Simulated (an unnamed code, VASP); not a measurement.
## Co in VASP and in the unnamed code

```xyz
4
Lattice="2.4706 0.0000 0.0000 -1.2353 2.1396 0.0000 0.0000 0.0000 8.0882" Properties=species:S:1:pos:R:3 pbc="T T T"
Co    1.2353    0.7132    6.0662
Co    0.0000    0.0000    4.0441
Co    0.0000    1.4264    2.0221
Co    0.0000    0.0000    0.0000
```

Alike in both runs: task single point; functional PBEsol; k mesh 12 × 12 × 4; occupations fermi-dirac, width 0.05 eV; no spin polarisation.

|  | VASP | unnamed code |
| --- | --- | --- |
| version | VASP 6.6.1 | unnamed code |
| potentials or method | VASP PAW PBE potentials, release 64 (Co), cutoff 520 eV | all-electron LAPW, scalar-relativistic |

```csv
,VASP,unnamed code,unnamed code less VASP
gap on the k mesh at the Fermi level (eV),none,none,-
pressure (GPa),-19.1,-18.7,+0.45
largest component of the traceless stress (GPa),0.99,1.02,+0.035
```

A gap of «none» marks a metal or a gap that the smearing closes. The unnamed code ran all-electron here, so the differences hold the error of VASP's frozen core and of both bases.

Caveats: the run has no spin polarisation; so large a pressure means that the cell lies far from this level's equilibrium, or that cutoff or potentials fall short (VASP); the potentials were made for another functional, which shifts forces and pressure (VASP). Spin polarisation is off, so any magnetic state and its effect on volume and gap are missing.

Run times:

|  | VASP | unnamed code |
| --- | --- | --- |
| wall time | not given | 12 s |
| run on | 1 core | 4 threads |
| processor | Intel Xeon Platinum 8259CL (Skylake/Cascade Lake) | Arm Neoverse V1 |
| launch command | `mpirun -np 1 vasp_std > vasp.out` | `dft run input.yaml --threads 4 --pin off --max-ram 12288MiB --backend cpu --events-out ev --progress --plain --runs-dir out` |

Each run was timed once on a host shared with other jobs, which can slow it. A time includes anything else that the run computed. The unnamed code was a development build.
